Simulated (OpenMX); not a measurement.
InP under changes of volume

One of the cells (25.728 Å³/atom); the others are scaled copies at fixed shape and fractional positions:

```xyz
4
Lattice="4.1681 0.0000 0.0000 -2.0841 3.6097 0.0000 0.0000 0.0000 6.8400" Properties=species:S:1:pos:R:3 pbc="T T T"
In    0.0000    2.4065    0.0013
In    2.0841    1.2032    3.4213
P     0.0000    2.4065    2.5637
P     2.0841    1.2032    5.9837
```

Measurements of this composition are mostly on another form, of space group No. 216.

| Property | Result |
| --- | --- |
| Program | OpenMX 3.8.5 |
| Functional | LDA |
| Potentials or basis | OpenMX 2013 LDA set, In7.0-s3p2d2, P7.0-s2p2d1f1, fixed grid of 49 × 49 × 90 points |
| k mesh | 7 × 7 × 5 |
| Occupations | fermi-dirac, width 0.05 eV |
| Spin | no spin polarisation |

```csv
volume (Å³/atom),energy over the lowest point (meV/atom),gap on the mesh (eV),largest force (eV/Å)
24.184,?,?,?
24.699,2.96,0.82,0.005
25.213,0.00,0.69,0.009
25.728,1.56,0.56,0.013
26.242,7.08,0.44,0.029
26.757,16.20,0.32,0.022
27.272,28.56,0.20,0.019
```

Task: What does the run at 24.184 Å³/atom give?

Result: Energy over the lowest point 10.96 meV/atom; gap on the mesh 0.95 eV; largest force 0.007 eV/Å.

Worked out: A Birch-Murnaghan fit of order 3 (a polynomial in V^(-2/3)) to the other rows has its minimum at 25.29 Å³/atom with B0 = V·E''(V) = 67 GPa and B' = 4.5 at fixed shape and positions, which overstates the stiffness. It gives 10.91 meV/atom at 24.184 Å³/atom, against the run's 10.96. A straight line through the other rows of the gap, of slope -6.24 eV per unit of ln V (its deformation potential), extrapolates to 0.95 eV, against the run's 0.95.

Energies are extrapolated to zero smearing.

Caveats: the basis has few d functions beyond the semicore shells, which can make volumes several per cent too large; spin-orbit coupling is left out, which moves the levels of the heavy elements; the basis of atomic orbitals isn't converged, which shifts pressures, moduli and gaps; an odd mesh through Γ misses points on the zone boundary, where band edges often lie (some runs).

Time and hardware: 7 timed runs behind this (LDA single point; inputs of 4 atoms) needed 90 s to 1.9 min of wall time each (median 98 s), on one thread of AMD EPYC 9R45 (Zen 5). Launch command: `openmx InP.dat -nt 1 > InP.std`. The hosts were shared with other jobs, which can slow a run.
